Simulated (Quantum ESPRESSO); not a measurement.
Input of a Quantum ESPRESSO 7.5 run:

File pw.in:

```
&CONTROL
  calculation = 'scf'
  prefix = 'pwscf'
  outdir = './tmp'
  pseudo_dir = './pseudo'
  tprnfor = .true.
  tstress = .true.
  disk_io = 'low'
/
&SYSTEM
  ibrav = 0
  celldm(1) = 8
  nat = 2
  ntyp = 2
  ecutwfc = 56
  ecutrho = 448
  nbnd = 25
  occupations = 'smearing'
  smearing = 'fd'
  degauss = 0.00367493
/
&ELECTRONS
  conv_thr = 4d-10
  electron_maxstep = 120
  mixing_beta = 0.5
/
ATOMIC_SPECIES
Pd   106.4200 pd_pbesol_v1.4.uspp.F.UPF
Cu    63.5460 cu_pbesol_v1.2.uspp.F.UPF
CELL_PARAMETERS alat
  0.3199723491703   0.1847361219187   0.9965836381636
 -0.3199723491703   0.1847361219187   0.9965836381636
  0.0000000000000  -0.3694722438611   0.9965836381636
ATOMIC_POSITIONS crystal
Pd     0.5000000000    0.5000000000    0.5000000000
Cu     0.0000000000    0.0000000000    0.0000000000
K_POINTS automatic
11 11 11 0 0 0
```

The input pp_density.in:

```
&INPUTPP
  prefix = 'pwscf'
  outdir = './tmp'
  filplot = 'density.dat'
  plot_num = 0
/
&PLOT
  nfile = 1
  filepp(1) = 'density.dat'
  iflag = 3
  output_format = 6
  fileout = 'density.cube'
/
```

The input pp_potential.in:

```
&INPUTPP
  prefix = 'pwscf'
  outdir = './tmp'
  filplot = 'potential.dat'
  plot_num = 11
/
&PLOT
  nfile = 1
  filepp(1) = 'potential.dat'
  iflag = 3
  output_format = 6
  fileout = 'potential.cube'
/
```

Potentials or basis: GBRV 1.5 PBEsol.

Command:

```bash
$ OMP_NUM_THREADS=1 mpirun -n 2 pw.x -nk 2 -in pw.in > pw.out
$ OMP_NUM_THREADS=1 mpirun -n 1 pp.x -in pp_density.in > pp_density.out
$ OMP_NUM_THREADS=1 mpirun -n 1 pp.x -in pp_potential.in > pp_potential.out
```

What does it give for the pressure?

-3.6 GPa.

Estimate the band gap on the k mesh.

none (metal or under the smearing width).

Stress tensor (GPa, compression positive):
```
-3.87  0.00  0.00
 0.00 -3.87  0.00
 0.00  0.00 -3.01
```

Cost: the PBEsol single point behind this (2 atoms in its input) took 2.2 min of wall time on 2 MPI ranks of Arm Neoverse V1. The host was shared with other jobs.
